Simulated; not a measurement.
# CuPt (R-3m): notebook

One crystal, CuPt, is run at these levels: PBE; tasks: single point.

Program: an electronic-structure code. These are calculated values, not measurements. Logs are shortened: lines on timing, memory, paths and dates and some standing lists are left out, and cuts for length are marked.

### Step 1. The structure

The structure is trigonal, space group R-3m (No. 166). Conventional cell: a = 2.725 Å, b = 2.725 Å, c = 12.733 Å, α = 90.00°, β = 90.00°, γ = 120.00°. Pt (site symmetry -3m) has 6 Cu at 2.64 Å and 6 Pt at 2.72 Å as nearest neighbours. Cu (site symmetry -3m) has 6 Pt at 2.64 Å and 6 Cu at 2.72 Å as nearest neighbours.

The cell comes from a database or a generator and needn't be the stable form of this composition.

### Step 2. Single point, PBE

Contents of input.yaml:

```yaml
crystal:
  lattice:
    - [1.3622969706, 0.7865225227, 4.24445499]
    - [-1.3622969706, 0.7865225227, 4.24445499]
    - [0.0, -1.5730450454, 4.24445499]
  atoms:
    - { symbol: Pt, position: [0.5, 0.5, 0.5] }
    - { symbol: Cu, position: [0.0, 0.0, 0.0] }
hamiltonian:
  xc: pbe
  pseudopotentials: { kind: paw }
kpoints:
  mp_grid: { grid: [11, 11, 11] }
scf:
  occupations: { method: gaussian, width: 0.027 }
output:
  forces: true
  stress: true
  eigenvalues: true
```

Potentials or basis: built-in PAW.

Launch:

```bash
$ dft run input.yaml --threads 2 --pin off --max-ram 5632MiB --backend cpu --events-out ev --progress --plain --runs-dir out
```

Output:

```text
Warning: RAYON_NUM_THREADS=2 ignored (pool sized by the plan → 2); use --threads N
basis.fft_grid_basis auto: the FFT boxes are laid along the combinations [[1, 0, -1], [0, 1, -1], [0, 0, 1]] of the cell's own vectors, 2.725, 2.725 and 4.527 Å long. The dense box has 20×20×32 points. Along the cell's own vectors, as sized, it would have 32×32×32, 2.56 times as many. Of the 12 symmetry operations that the crystal satisfies within crystal.symmetry.tolerance (time reversal apart; of a slab, those that keep its plane) the dense box along the cell's own vectors carries 12, and the one as laid loses 8 of those. basis.fft_grid_basis: typed keeps the cell's own vectors: state it where this run's energies or levels are differenced outside the engine with another run's, or held beside a run that keeps those vectors.
Engine: dft, x86_64-unknown-linux-gnu
Pseudopotentials: kind: paw
Pseudopotential: Pt, paw, valence charge 18, recommended cutoff 420 eV (normal), Pt.paw
Pseudopotential: Cu, paw, valence charge 19, recommended cutoff 420 eV (normal), Cu.paw
Functional definition: PBE
  parameter kappa = 0.804
  parameter beta = 0.06672455060314922
  exchange = pbe_x(kappa = kappa, mu = beta*pi^2/3)
  correlation = pbe_c(beta = beta)
Crystal: 2 atoms, lattice volume = 27.287 Å³
Basis set: ecut = 420 eV, 537 PW (Γ), FFT grids on a1−a3, a2−a3, a3, exchange–correlation on 40×40×64 points (8 copies of the dense FFT grid, shifted against one another)
Bands: 23, of which v1, the nominal top of the filled ones, is band 19 counted from 1 (18 counted from 0)
Symmetry: 12 space group operations
Space group: R-3m (ITA 166), of the structure as read, at distance tolerance 3.0e-5 Å
k-points: 146 of 1331
Non-local potential: Pt, projectors of the file, l = 0: 3, l = 1: 2, l = 2: 2, l = 3: 1
Non-local potential: Cu, projectors of the file, l = 0: 3, l = 1: 2, l = 2: 3, l = 3: 1
PAW form: soft (Blöchl's): semilocal exchange-correlation on the pseudo side does not see the compensation charge
PAW one-centre angular grid: Pt, 590 points (default); XC on 64 Gauss nodes
PAW one-centre angular grid: Cu, 590 points (default); XC on 64 Gauss nodes
Initial density: superposition of atomic densities (neutral atoms: chi_scale 0, normalization atom), corrected by the library's trained network
Initial wavefunctions: pseudopotential atomic-orbital guess
Functional: x = pbe(κ = 0.804, μ = 0.2195149727645171), c = pbe(β = 0.06672455060314922)
SCF iter   1: F=—  HF=-19148.500364 eV  |F-HF|=—  |Δ(HF+E_count)|=         —  Δρ=4.57e-3  dr2=2.25e-3  ethr=1.77e-3  ⟨swp⟩=5.2  Hψ=13313  notcnv=0
preconditioner: auto → Kerker (q_TF=auto, 2.870 Å⁻¹)  [metal: Δε(μ)=0.011 eV  Ē_g=10.712 eV  σ=0.027 eV  W_gap=0.22  n_scr=14 (ndim 8)  ℏωp=32.6 eV  f_vac=0.000  D(μ)=0.94/eV (n_scr^D=2)]
SCF iter   2: F=—  HF=-19148.501397 eV  |F-HF|=—  |Δ(HF+E_count)|=   1.03e-3  Δρ=2.54e-3  dr2=9.26e-4  ethr=6.09e-6  ⟨swp⟩=2.1  Hψ=6574  notcnv=0
SCF iter   3: F=—  HF=-19148.501326 eV  |F-HF|=—  |Δ(HF+E_count)|=   7.12e-5  Δρ=6.62e-4  dr2=1.75e-4  ethr=2.50e-6  ⟨swp⟩=2.4  Hψ=4618  notcnv=0
SCF iter   4: F=—  HF=-19148.501299 eV  |F-HF|=—  |Δ(HF+E_count)|=   2.75e-5  Δρ=2.67e-4  dr2=3.40e-5  ethr=4.73e-7  ⟨swp⟩=2.2  Hψ=4204  notcnv=0
SCF iter   5: F=—  HF=-19148.501289 eV  |F-HF|=—  |Δ(HF+E_count)|=   9.91e-6  Δρ=7.44e-5  dr2=1.26e-6  ethr=9.19e-8  ⟨swp⟩=2.2  Hψ=4403  notcnv=0
SCF iter   6: F=—  HF=-19148.501289 eV  |F-HF|=—  |Δ(HF+E_count)|=   2.88e-7  Δρ=1.80e-5  dr2=1.65e-7  ethr=3.41e-9  ⟨swp⟩=2.3  Hψ=5260  notcnv=0
SCF iter   7: F=-19148.501289 eV  HF=-19148.501289 eV  |F-HF|=3.16e-8  |Δ(HF+E_count)|=   2.29e-8  Δρ=1.09e-5  dr2=3.86e-8  ethr=2.70e-10  ⟨swp⟩=5.3  Hψ=11938  notcnv=0
the search or the solves at the SCF's close seem to have found levels that the self-consistency loop had missed (the run counts 1). By its estimate they hold under 1e-12 electrons; where the run keeps them, the occupations were computed again with them
SCF 1 converged in 7 iterations: F = -19148.501289 eV  dr2 = 3.86e-8
SCF converged after 7 iterations
Free energy (F): -19148.501289 eV
Harris-Foulkes:  -19148.501289 eV  (|F-HF|=3.16e-8)
Internal energy: -19148.500951 eV  (E = F + TS)
E sigma→0 (E₀):  -19148.501120 eV
Entropy (-TS):   -0.000338 eV (-0.169 meV/atom)
Fermi energy:    19.824812 eV
--- Per-component energies (eV) ---
  E_band       = -478.873949
  E_kinetic    = 938.681769
  E_local      = -5657.028763  (includes V_loc(G=0)·N_el)
  E_nonlocal   = 592.561735
  E_hartree    = 2405.545314
  E_xc         = -351.609939
  E_vxc        = -418.777937  (∫ρ·V_xc dr)
  E_paw        = -11119.580730  (= ΣΔE_a)
  E_vpaw       = -745.391387  (= ΣTr[D̂ρ^β])
  E_aug_tail   = 0.000459  (compensation charges beyond the density's cutoff)
  E_ewald      = -5957.070796
  E_smearing   = -0.000338  (= −TS)
  E_closure    = 0.000000  (closes the sum)
  Σ components = -19148.501289   (vs F -19148.501289, Δ=0.00e0)
--- Forces (eV/Å), atoms counted from 1 ---
  atom   1  Pt     0.00000000     0.00000000     0.00000000
  atom   2  Cu    -0.00000000     0.00000000     0.00000000
  max |Σ_I F_I| component: 6.47e-29 eV/Å
--- Stress (GPa, compression-positive) ---
        5.690845      -0.000000       0.000000
       -0.000000       5.690845      -0.000000
        0.000000       0.000000       5.398159
  P = ⅓ Tr σ = 5.5933 GPa (55.933 kbar)
--- Band table (eV; the first three rows and the last of 146) ---
  k-point 0: bands = ["-92.1805", "-78.3484", "-49.6008", "-49.5237", "-49.5237", "-32.4843", "-32.4139", "-32.4139", "10.3021", "13.7703", "16.3299", "16.3299", "17.1607", "17.1607", "17.3601", "18.2165", "18.2165", "19.6245", "19.6245", "19.8691", "25.8608", "35.3494", "38.4577"]
  k-point 1: bands = ["-92.1802", "-78.3461", "-49.6005", "-49.5267", "-49.5244", "-32.4799", "-32.4494", "-32.4226", "10.6002", "13.9792", "16.1759", "16.5306", "17.0190", "17.2188", "17.4099", "18.1155", "18.2523", "18.4258", "19.5389", "21.3247", "25.9434", "35.6357", "36.8231"]
  k-point 2: bands = ["-92.1794", "-78.3400", "-49.5994", "-49.5348", "-49.5265", "-32.5440", "-32.4679", "-32.4458", "11.4353", "14.5021", "15.8707", "16.5132", "17.0230", "17.4133", "17.4897", "17.5643", "18.0299", "18.4036", "19.3093", "22.8437", "26.3554", "33.1441", "36.6573"]
  k-point 145: bands = ["-92.1802", "-78.3461", "-49.6001", "-49.5267", "-49.5244", "-32.4823", "-32.4495", "-32.4227", "11.9772", "13.6867", "16.1139", "16.3236", "16.8358", "17.1430", "17.5351", "17.6123", "17.9396", "18.0608", "18.9581", "19.1757", "32.7904", "35.3229", "36.0991"]
```

Wall time 8.4 s (2 threads of Intel Xeon at 2.50GHz (Skylake/Cascade Lake), shared host); peak memory 0.4 GiB.

What came out:

| Item | Value |
| --- | --- |
| Free energy | -19148.5013 eV |
| Pressure | 5.6 GPa |
| Band gap on the k mesh | none (metal or under the smearing width) |

Levels at points of the mesh, in eV from the Fermi level:
| k point | band 17 | band 18 | band 19 | band 20 | band 21 | band 22 |
| --- | --- | --- | --- | --- | --- | --- |
| (0.00, 0.00, 0.00) | -1.61 | -0.20 | -0.20 | 0.04 | 6.04 | 15.52 |

### Step 3. Single point, PBE

input.yaml: that of step 2 with these lines changed.

```diff
@@ -14,3 +14,3 @@
 scf:
-  occupations: { method: gaussian, width: 0.027 }
+  occupations: { method: gaussian, width: 0.028 }
 output:
```

Potentials or basis: built-in PAW.

Launch:

```bash
$ dft run input.yaml --threads 2 --pin off --max-ram 5632MiB --backend cpu --events-out ev --progress --plain --runs-dir out
```

Output:

```text
Warning: RAYON_NUM_THREADS=2 ignored (pool sized by the plan → 2); use --threads N
basis.fft_grid_basis auto: the FFT boxes are laid along the combinations [[1, 0, -1], [0, 1, -1], [0, 0, 1]] of the cell's own vectors, 2.725, 2.725 and 4.527 Å long. The dense box has 20×20×32 points. Along the cell's own vectors, as sized, it would have 32×32×32, 2.56 times as many. Of the 12 symmetry operations that the crystal satisfies within crystal.symmetry.tolerance (time reversal apart; of a slab, those that keep its plane) the dense box along the cell's own vectors carries 12, and the one as laid loses 8 of those. basis.fft_grid_basis: typed keeps the cell's own vectors: state it where this run's energies or levels are differenced outside the engine with another run's, or held beside a run that keeps those vectors.
[... 9 set-up lines as earlier in the session ...]
Crystal: 2 atoms, lattice volume = 27.287 Å³
Basis set: ecut = 420 eV, 537 PW (Γ), FFT grids on a1−a3, a2−a3, a3, exchange–correlation on 40×40×64 points (8 copies of the dense FFT grid, shifted against one another)
Bands: 23, of which v1, the nominal top of the filled ones, is band 19 counted from 1 (18 counted from 0)
[... 2 set-up lines as earlier in the session ...]
k-points: 146 of 1331
[... 1 set-up line as earlier in the session ...]
[... 25 lines left out ...]
--- Per-component energies (eV) ---
  E_band       = -478.874280
  E_kinetic    = 938.681654
  E_local      = -5657.028220  (includes V_loc(G=0)·N_el)
  E_nonlocal   = 592.561560
  E_hartree    = 2405.544920
  E_xc         = -351.609934
  E_vxc        = -418.777932  (∫ρ·V_xc dr)
  E_paw        = -11119.580580  (= ΣΔE_a)
  E_vpaw       = -745.391140  (= ΣTr[D̂ρ^β])
  E_aug_tail   = 0.000459  (compensation charges beyond the density's cutoff)
  E_ewald      = -5957.070796
  E_smearing   = -0.000364  (= −TS)
  E_closure    = 0.000000  (closes the sum)
  Σ components = -19148.501301   (vs F -19148.501301, Δ=0.00e0)
--- Forces (eV/Å), atoms counted from 1 ---
  atom   1  Pt     0.00000000     0.00000000     0.00000000
  atom   2  Cu    -0.00000000     0.00000000     0.00000000
  max |Σ_I F_I| component: 6.48e-29 eV/Å
--- Stress (GPa, compression-positive) ---
        5.690497       0.000000       0.000000
       -0.000000       5.690497      -0.000000
        0.000000       0.000000       5.398620
  P = ⅓ Tr σ = 5.5932 GPa (55.932 kbar)
--- Band table (eV; the first three rows and the last of 146) ---
  k-point 0: bands = ["-92.1805", "-78.3484", "-49.6008", "-49.5237", "-49.5237", "-32.4843", "-32.4140", "-32.4140", "10.3021", "13.7703", "16.3299", "16.3299", "17.1607", "17.1607", "17.3601", "18.2165", "18.2165", "19.6245", "19.6245", "19.8691", "25.8608", "35.3494", "38.4577"]
  k-point 1: bands = ["-92.1802", "-78.3462", "-49.6005", "-49.5267", "-49.5244", "-32.4799", "-32.4495", "-32.4226", "10.6002", "13.9792", "16.1759", "16.5305", "17.0189", "17.2188", "17.4099", "18.1155", "18.2523", "18.4258", "19.5389", "21.3247", "25.9434", "35.6356", "36.8231"]
  k-point 2: bands = ["-92.1794", "-78.3400", "-49.5994", "-49.5348", "-49.5265", "-32.5441", "-32.4679", "-32.4458", "11.4353", "14.5021", "15.8707", "16.5132", "17.0230", "17.4133", "17.4897", "17.5643", "18.0299", "18.4036", "19.3093", "22.8437", "26.3554", "33.1441", "36.6573"]
  k-point 145: bands = ["-92.1802", "-78.3462", "-49.6001", "-49.5267", "-49.5244", "-32.4823", "-32.4495", "-32.4227", "11.9772", "13.6867", "16.1139", "16.3236", "16.8358", "17.1430", "17.5351", "17.6123", "17.9396", "18.0608", "18.9581", "19.1757", "32.7904", "35.3229", "36.0991"]
```

Wall time 8.1 s (2 threads of Intel Xeon at 2.50GHz (Skylake/Cascade Lake), shared host); peak memory 0.4 GiB.

Results:

* Free energy: -19148.5013 eV
* Pressure: 5.6 GPa
* Band gap on the k mesh: none (metal or under the smearing width)
